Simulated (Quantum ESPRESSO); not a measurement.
# NbRh (Pmmm) in Quantum ESPRESSO: notebook

One crystal, NbRh, is run at these levels: PBEsol; tasks: relaxation of the atoms.

All numbers are computed with Quantum ESPRESSO 7.5; they aren't measurements. Logs are shortened: lines on timing, memory, paths and dates and some standing lists are left out, and cuts for length are marked.

## (1) Starting point

Symmetry: Pmmm, No. 47, orthorhombic system. Conventional cell: a = 2.728 Å, b = 2.842 Å, c = 3.809 Å, α = 90.00°, β = 90.00°, γ = 90.00°. Around Rh (site symmetry mmm) lie 4 Rh at 2.73 to 2.84 Å and 8 Nb at 2.74 Å. Nb (site symmetry mmm) has 4 Nb at 2.73 to 2.84 Å and 8 Rh at 2.74 Å as nearest neighbours.

## (2) Relaxation of the atoms, PBEsol, 14.77 Å³/atom

The input, pw.in:

```
&CONTROL
  calculation = 'relax'
  prefix = 'pwscf'
  outdir = './tmp'
  pseudo_dir = './pseudo'
  tprnfor = .true.
  tstress = .true.
  disk_io = 'low'
  nstep = 40
  forc_conv_thr = 0.0004
  etot_conv_thr = 1d-05
/
&SYSTEM
  ibrav = 0
  celldm(1) = 8
  nat = 2
  ntyp = 2
  ecutwfc = 45
  ecutrho = 360
  nbnd = 21
  occupations = 'smearing'
  smearing = 'fd'
  degauss = 0.00367493
/
&ELECTRONS
  conv_thr = 4d-10
  electron_maxstep = 120
  mixing_beta = 0.5
/
&IONS
  ion_dynamics = 'bfgs'
/
ATOMIC_SPECIES
Rh   102.9055 rh_pbesol_v1.4.uspp.F.UPF
Nb    92.9064 nb_pbesol_v1.uspp.F.UPF
CELL_PARAMETERS alat
  0.6444721975424   0.0000000000000   0.0000000000000
  0.0000000000000   0.6713252057733   0.0000000000000
  0.0000000000000   0.0000000000000   0.8997458510874
ATOMIC_POSITIONS crystal
Rh     0.5000000000    0.5000000000    0.5000000000
Nb     0.0000000000    0.0000000000    0.0000000000
K_POINTS automatic
9 9 7 0 0 0
```

Potentials or basis: GBRV 1.5 PBEsol.

Started as:

```
$ OMP_NUM_THREADS=1 mpirun -n 2 pw.x -nk 2 -in pw.in > pw.out
```

pw.out:

```text
This program is part of the open-source Quantum ESPRESSO suite
     for quantum simulation of materials; please cite
[... 6 lines left out ...]
     using ibrav=0 with symmetry is DISCOURAGED, use correct ibrav instead

     K-points division:     npool     =       2
     Subspace diagonalization in iterative solution of the eigenvalue problem:
     a serial algorithm will be used

     G-vector sticks info
     --------------------
     sticks:   dense  smooth     PW     G-vecs:    dense   smooth      PW
     Sum         795     393    125                22977     8131    1465

     Using Slab Decomposition

     bravais-lattice index     =            0
     lattice parameter (alat)  =       8.0000  a.u.
     unit-cell volume          =     199.3090 (a.u.)^3
     number of atoms/cell      =            2
     number of atomic types    =            2
     number of electrons       =        28.00
     number of Kohn-Sham states=           21
     kinetic-energy cutoff     =      45.0000  Ry
     charge density cutoff     =     360.0000  Ry
     scf convergence threshold =      4.0E-10
     mixing beta               =       0.5000
     number of iterations used =            8  plain     mixing
     energy convergence thresh.=      1.0E-05
     force convergence thresh. =      4.0E-04
     Exchange-correlation= SLA  PW   PSX  PSC
                           (   1   4  10   8   0   0   0)
     nstep                     =           40

     celldm(1)=   8.000000  celldm(2)=   0.000000  celldm(3)=   0.000000
     celldm(4)=   0.000000  celldm(5)=   0.000000  celldm(6)=   0.000000

     crystal axes: (cart. coord. in units of alat)
               a(1) = (   0.644472   0.000000   0.000000 )
               a(2) = (   0.000000   0.671325   0.000000 )
               a(3) = (   0.000000   0.000000   0.899746 )

     reciprocal axes: (cart. coord. in units 2 pi/alat)
               b(1) = (  1.551657  0.000000  0.000000 )
               b(2) = (  0.000000  1.489591  0.000000 )
               b(3) = (  0.000000  0.000000  1.111425 )

     PseudoPot. # 1 for Rh read from file:
     rh_pbesol_v1.4.uspp.F.UPF
     Pseudo is Ultrasoft + core correction, Zval = 15.0
     Generated by new atomic code, or converted to UPF format
     Using radial grid of  969 points,  7 beta functions with:
                l(1) =   0
                l(2) =   0
                l(3) =   1
                l(4) =   1
                l(5) =   2
                l(6) =   2
                l(7) =   2
     Q(r) pseudized with  8 coefficients,  rinner =    1.200   1.200   1.200
                                                       1.200   1.200

     PseudoPot. # 2 for Nb read from file:
     nb_pbesol_v1.uspp.F.UPF
     Pseudo is Ultrasoft + core correction, Zval = 13.0
     Generated by new atomic code, or converted to UPF format
     Using radial grid of  887 points,  6 beta functions with:
                l(1) =   0
                l(2) =   0
                l(3) =   1
                l(4) =   1
                l(5) =   2
                l(6) =   2
     Q(r) pseudized with  6 coefficients,  rinner =    1.000   1.000   1.000
                                                       1.000   1.000

     atomic species   valence    mass     pseudopotential
     Rh               15.00   102.90550     Rh( 1.00)
     Nb               13.00    92.90640     Nb( 1.00)

      8 Sym. Ops., with inversion, found

   Cartesian axes

     site n.     atom                  positions (alat units)
         1        Rh     tau(   1) = (   0.3222361   0.3356626   0.4498729  )
         2        Nb     tau(   2) = (   0.0000000   0.0000000   0.0000000  )

     number of k points=   100  Fermi-Dirac smearing, width (Ry)=  0.0037

     Number of k-points >= 100: set verbosity='high' to print them.

     Dense  grid:    22977 G-vectors     FFT dimensions: (  32,  36,  45)

     Smooth grid:     8131 G-vectors     FFT dimensions: (  24,  24,  32)

     Initial potential from superposition of free atoms

     starting charge      27.4974, renormalised to      28.0000

     negative rho (up, down):  5.224E-02 0.000E+00
     Starting wfcs are   25 randomized atomic wfcs

     Self-consistent Calculation

     iteration #  1     ecut=    45.00 Ry     beta= 0.50
     Davidson diagonalization with overlap
     ethr =  1.00E-02,  avg # of iterations =  4.2

     negative rho (up, down):  5.444E-02 0.000E+00

     total energy              =    -289.06756800 Ry
     estimated scf accuracy    <       0.43595246 Ry

     iteration #  2     ecut=    45.00 Ry     beta= 0.50
     Davidson diagonalization with overlap
     ethr =  1.56E-03,  avg # of iterations =  2.0

     negative rho (up, down):  5.493E-02 0.000E+00

     total energy              =    -289.14253087 Ry
     estimated scf accuracy    <       0.01425067 Ry

     iteration #  3     ecut=    45.00 Ry     beta= 0.50
     Davidson diagonalization with overlap
     ethr =  5.09E-05,  avg # of iterations =  4.8

     negative rho (up, down):  5.521E-02 0.000E+00

     total energy              =    -289.13965149 Ry
     estimated scf accuracy    <       0.06486653 Ry

     iteration #  4     ecut=    45.00 Ry     beta= 0.50
     Davidson diagonalization with overlap
     ethr =  5.09E-05,  avg # of iterations =  2.0
[... 24 lines left out ...]
     iteration #  7     ecut=    45.00 Ry     beta= 0.50
     Davidson diagonalization with overlap
     ethr =  3.00E-09,  avg # of iterations =  2.8

     negative rho (up, down):  5.558E-02 0.000E+00

     total energy              =    -289.14777563 Ry
     estimated scf accuracy    <       0.00000008 Ry

     iteration #  8     ecut=    45.00 Ry     beta= 0.50
     Davidson diagonalization with overlap
     ethr =  2.70E-10,  avg # of iterations =  1.9

     negative rho (up, down):  5.558E-02 0.000E+00

     total energy              =    -289.14777564 Ry
     estimated scf accuracy    <          6.0E-09 Ry

     iteration #  9     ecut=    45.00 Ry     beta= 0.50
     Davidson diagonalization with overlap
     c_bands:  1 eigenvalues not converged
     ethr =  2.14E-11,  avg # of iterations =  2.4

     negative rho (up, down):  5.558E-02 0.000E+00

     total energy              =    -289.14777564 Ry
     estimated scf accuracy    <          7.2E-10 Ry

     iteration # 10     ecut=    45.00 Ry     beta= 0.50
     Davidson diagonalization with overlap
     ethr =  2.59E-12,  avg # of iterations =  2.2

     negative rho (up, down):  5.558E-02 0.000E+00

     End of self-consistent calculation

     Number of k-points >= 100: set verbosity='high' to print the bands.

     the Fermi energy is    21.1563 ev

!    total energy              =    -289.14777564 Ry
     estimated scf accuracy    <          1.0E-11 Ry
     smearing contrib. (-TS)   =      -0.00091751 Ry
     internal energy E=F+TS    =    -289.14685813 Ry

     The total energy is F=E-TS. E is the sum of the following terms:
     one-electron contribution =     -35.92865743 Ry
     hartree contribution      =      39.82714187 Ry
     xc contribution           =     -48.25077469 Ry
     ewald contribution        =    -244.79456787 Ry

     convergence has been achieved in  10 iterations

     negative rho (up, down):  5.558E-02 0.000E+00

     Forces acting on atoms (cartesian axes, Ry/au):

     atom    1 type  1   force =     0.00000000    0.00000000    0.00000000
     atom    2 type  2   force =     0.00000000    0.00000000    0.00000000

     Total force =     0.000000     Total SCF correction =     0.000000

     Computing stress (Cartesian axis) and pressure

     negative rho (up, down):  5.558E-02 0.000E+00
          total   stress  (Ry/bohr**3)                   (kbar)     P=       94.32
   0.00111681   0.00000000   0.00000000          164.29        0.00        0.00
   0.00000000   0.00021754   0.00000000            0.00       32.00        0.00
   0.00000000   0.00000000   0.00058912            0.00        0.00       86.66

     BFGS Geometry Optimization
     Energy error            =      0.0E+00 Ry
     Gradient error          =      0.0E+00 Ry/Bohr

     bfgs converged in   1 scf cycles and   0 bfgs steps
     (criteria: energy <  1.0E-05 Ry, force <  4.0E-04 Ry/Bohr)

     End of BFGS Geometry Optimization

     Final energy             =    -289.1477756371 Ry
Begin final coordinates

ATOMIC_POSITIONS (crystal)
Rh               0.5000000000        0.5000000000        0.5000000000
Nb               0.0000000000        0.0000000000        0.0000000000
End final coordinates

=------------------------------------------------------------------------------=
   JOB DONE.
=------------------------------------------------------------------------------=
```

It took 15 s on 2 MPI ranks of Arm Neoverse V2, shared host; peak memory 0.3 GiB.

Results:

```
Free energy             : -3934.0559 eV
Pressure after relaxing : 9.4 GPa
Band gap on the k mesh  : none (metal or under the smearing width)
```

Caveat: the relaxation stopped at its first step, so nothing moved.

## (3) Relaxation of the atoms, PBEsol, 15.07 Å³/atom

pw.in: that of step 2 with these lines changed.

```diff
@@ -14,3 +14,2 @@
   ibrav = 0
-  celldm(1) = 8
   nat = 2
@@ -35,8 +34,8 @@
 Nb    92.9064 nb_pbesol_v1.uspp.F.UPF
-CELL_PARAMETERS alat
-  0.6444721975424   0.0000000000000   0.0000000000000
-  0.0000000000000   0.6713252057733   0.0000000000000
-  0.0000000000000   0.0000000000000   0.8997458510874
-ATOMIC_POSITIONS crystal
-Rh     0.5000000000    0.5000000000    0.5000000000
+CELL_PARAMETERS bohr
+   5.2631896133    0.0000000000    0.0000000000
+   0.0000000000    5.3706016462    0.0000000000
+   0.0000000000    0.0000000000    7.1979668087
+ATOMIC_POSITIONS bohr
+Rh     2.6315948066    2.6853008231    3.5989834043
 Nb     0.0000000000    0.0000000000    0.0000000000
```

Potentials or basis: GBRV 1.5 PBEsol.

Started as:

```
$ OMP_NUM_THREADS=1 mpirun -n 2 pw.x -nk 2 -in pw.in > pw.out
```

Wall time 14 s (2 MPI ranks of Arm Neoverse V2, shared host); peak memory 0.3 GiB.

The run converged. Its results:

```
Free energy             : -3934.0996 eV
Pressure after relaxing : 3.7 GPa
Band gap on the k mesh  : none (metal or under the smearing width)
```

Caveat: the relaxation stopped at its first step, so nothing moved.
